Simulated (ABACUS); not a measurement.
Crystal: SiC (Moissanite 3C).

```xyz
2
Lattice="0.0000 2.1790 2.1790 2.1790 0.0000 2.1790 2.1790 2.1790 0.0000" Properties=species:S:1:pos:R:3 pbc="T T T"
Si    0.0000    0.0000    0.0000
C     1.0895    1.0895    1.0895
```

* Program: ABACUS 3.10.1
* Task: relaxation of cell and atoms
* Functional: BLYP
* Potentials or basis: SPMS ONCV 1.0 PBE
* Cutoff: 1361 eV
* Density cutoff: 5442 eV
* Basis: DZP LCAO (the cutoffs set its grid)
* k mesh: 9 × 9 × 9
* Occupations: fermi-dirac, width 0.05 eV
* Spin: no spin polarisation

At the start: pressure 14.2 GPa; volume 10.35 Å³/atom.

How do energy, volume and symmetry change on relaxing?

Over 4 steps the energy falls by 30.3 meV/atom and the volume is 11.07 Å³/atom (+7.0 %); space group F-43m (No. 216, to 0.05 Å).

The path:
```tsv
step	energy change (eV)	largest force (eV/Å)	pressure (GPa)	volume (Å³)
1	0.0000	0.0000	14.17	20.69
2	-0.0304	0.0000	9.69	21.10
3	-0.0605	0.0000	0.51	22.08
4	-0.0606	0.0000	0.02	22.14
```

Final structure:
```
Si C
1.0
     0.00000    2.22859    2.22859
     2.22859    0.00000    2.22859
     2.22859    2.22859    0.00000
Si C
1 1
Direct
  0.00000 0.00000 0.00000
  0.25000 0.25000 0.25000
```

Caveat: the atomic orbitals were generated for these runs and aren't a published set; the potentials were made for another functional, which shifts forces and pressure; the basis of atomic orbitals isn't converged, which shifts pressures, moduli and gaps.

Timing: the BLYP cell relaxation behind this (2 atoms in its input) took 12 s (wall time) on 4 MPI ranks of Intel Xeon Platinum 8488C (Sapphire Rapids). The host was shared, so the time is rough.
